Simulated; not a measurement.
Wanted: the native input for a run.

| Item | Value |
| --- | --- |
| Task | relaxation of cell and atoms |
| Functional | BLYP |
| Potentials or basis | built-in PAW |
| Cutoff | 420 eV (not typed: the program's choice for these potentials) |
| k mesh | 8 × 8 × 8 |
| Occupations | fermi-dirac, width 0.05 eV |
| Spin | collinear spin, ferromagnetic start |
| Starting moments | [0.0, 1.0, 0.0, 0.0] μB |

LuNiC2:

```
Lu Ni C
1.0
     3.44770    0.00000    0.00000
     0.00000    2.22836    2.95700
     0.00000   -2.22836    2.95700
Lu Ni C
1 1 2
Direct
  0.00000 0.99823 0.99823
  0.50000 0.38891 0.38891
  0.50000 0.54479 0.85307
  0.50000 0.85307 0.54479
```

The cell is a database's computed one.

These files were run (other wordings do the same):

input.yaml

```yaml
crystal:
  lattice:
    - [3.44770319, 0.0, 0.0]
    - [0.0, 2.22836484, 2.95699915]
    - [0.0, -2.22836484, 2.95699915]
  atoms:
    - { symbol: Lu, position: [0.0, 0.99823287, 0.99823287] }
    - { symbol: Ni, position: [0.5, 0.38890523, 0.38890523], spin: 1.0 }
    - { symbol: C, position: [0.5, 0.54479085, 0.85307206] }
    - { symbol: C, position: [0.5, 0.85307206, 0.54479085] }
hamiltonian:
  xc: blyp
  pseudopotentials: { kind: paw }
magnetization:
  spin_polarized: true
kpoints:
  mp_grid: { grid: [8, 8, 8] }
scf:
  occupations: { method: fermi_dirac, width: 0.05 }
output:
  forces: true
  stress: true
  write_density: true
  write_potential: true
  elf: true
  volumetric_format: npy
relax:
  f_tol: 0.01
  max_steps: 40
  cell: { stress_tol: 0.05 }
```

Potentials or basis: built-in PAW.

Run with:

```bash
$ dft run input.yaml --threads 2 --pin off --max-ram 5632MiB --backend cpu --events-out ev --progress --plain --runs-dir out
```

It gave:

```yaml
Relaxed_volume: 12.16 Å³/atom
Relaxed_cell: a = 3.555 Å, b = 3.776 Å, c = 3.776 Å, α = 73.57°, β = 90.00°, γ = 90.00°
Space_group_after_relaxing_to_0.05_Å: Amm2 (No. 38)
Energy_gained_by_relaxing: 26.6 meV/atom
Ionic_steps: 9
Pressure_after_relaxing: 0.0 GPa
Band_gap_on_the_k_mesh: none (metal or under the smearing width)
Net_moment: 0.00 μB per cell
Absolute_moment: 0.00 μB per cell
```

Caveat: the plane-wave basis is chosen anew once the cell has moved, so the energies of steps on either side of that aren't comparable; spin-orbit coupling is left out, which moves the levels of the heavy elements; the PAW data sets come from PBE, with cores solved anew for the run's functional, which leaves a small shift of forces and pressure; the starting moments weren't kept.

Wall time 110 s on 2 threads of Intel(R) Xeon(R) 6975P-C (Granite Rapids) (shared host), peak memory 0.67 GiB.
